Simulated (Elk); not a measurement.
## Compton profiles of CuPt (R-3m)

```yaml
crystal:
  lattice:
    - [1.36230, 0.78652, 4.24445]
    - [-1.36230, 0.78652, 4.24445]
    - [0.00000, -1.57305, 4.24445]
  atoms:
    - { symbol: Cu, position: [0.00000, 0.00000, 0.00000] }
    - { symbol: Pt, position: [0.50000, 0.50000, 0.50000] }
```

The conventional cell has a = 2.725 Å, b = 2.725 Å, c = 12.733 Å, α = 90.00°, β = 90.00°, γ = 120.00°. Cu (atom 1) has 6 Pt at 2.64 Å and 6 Cu at 2.72 Å as nearest neighbours. Pt (atom 2) is surrounded by 6 Cu at 2.64 Å and 6 Pt at 2.72 Å.

Computed, not measured; unless marked otherwise by LDA, all-electron APW+lo in Elk 11.2.3 with local patches, scalar-relativistic. k mesh 12×12×12, Fermi-Dirac smearing of 0.054 eV, RKmax 7.5. Cell and positions are as listed in the database, not relaxed. This phase needn't be the one found at ambient conditions.

The momentum density of the 47 electrons in bands (cores left out) is summed up to 8 bohr⁻¹ and integrated over planes: J(p) = ∬ ρ(p) d²p⊥, in electrons a cell per bohr⁻¹, impulse approximation, no correlation correction.

(1) What are the directional profiles (Cartesian directions)?

(2) How many electrons have |p| along the first direction under 4 bohr⁻¹?

Results:

(1) 

```json
{"p (bohr⁻¹)": "0.00", "J[x]": "9.880", "J[y]": "9.901", "J[z]": "9.716"}
{"p (bohr⁻¹)": "0.25", "J[x]": "9.677", "J[y]": "9.674", "J[z]": "9.638"}
{"p (bohr⁻¹)": "0.50", "J[x]": "8.910", "J[y]": "8.942", "J[z]": "8.910"}
{"p (bohr⁻¹)": "0.75", "J[x]": "7.897", "J[y]": "7.960", "J[z]": "7.982"}
{"p (bohr⁻¹)": "1.00", "J[x]": "7.114", "J[y]": "7.084", "J[z]": "7.056"}
{"p (bohr⁻¹)": "1.25", "J[x]": "6.254", "J[y]": "6.097", "J[z]": "6.126"}
{"p (bohr⁻¹)": "1.50", "J[x]": "5.166", "J[y]": "5.149", "J[z]": "5.116"}
{"p (bohr⁻¹)": "1.75", "J[x]": "4.069", "J[y]": "4.171", "J[z]": "4.311"}
{"p (bohr⁻¹)": "2.00", "J[x]": "3.341", "J[y]": "3.431", "J[z]": "3.461"}
{"p (bohr⁻¹)": "2.25", "J[x]": "2.880", "J[y]": "2.856", "J[z]": "2.856"}
{"p (bohr⁻¹)": "2.50", "J[x]": "2.428", "J[y]": "2.370", "J[z]": "2.365"}
{"p (bohr⁻¹)": "2.75", "J[x]": "2.016", "J[y]": "1.982", "J[z]": "1.976"}
{"p (bohr⁻¹)": "3.00", "J[x]": "1.642", "J[y]": "1.672", "J[z]": "1.669"}
{"p (bohr⁻¹)": "3.25", "J[x]": "1.407", "J[y]": "1.426", "J[z]": "1.426"}
{"p (bohr⁻¹)": "3.50", "J[x]": "1.248", "J[y]": "1.242", "J[z]": "1.243"}
{"p (bohr⁻¹)": "3.75", "J[x]": "1.107", "J[y]": "1.098", "J[z]": "1.096"}
{"p (bohr⁻¹)": "4.00", "J[x]": "0.977", "J[y]": "0.975", "J[z]": "0.973"}
```

(2) Twice the area under J[x] is 35.29 (the cutoff trims the planes, and the coarse grid in p adds an error of a per cent or so) of 47; the rest lies at higher momentum, in the tails that orthogonality to the cores and any tightly bound shells give, or beyond the cutoff.

Known limits: no spin-orbit coupling on heavy atoms; this read-out of Elk was held against a second program or published values on a few crystals only; momentum cutoff trims the tails of tight shells; anisotropy of a metal carries mesh noise.

Run time: the Elk run behind this (2 atoms in its input, one SCF iteration) took 3.5 min of wall time on one thread of Arm Neoverse V2. Launch command: `OMP_NUM_THREADS=1 elk`. The host was shared, so the time is rough.
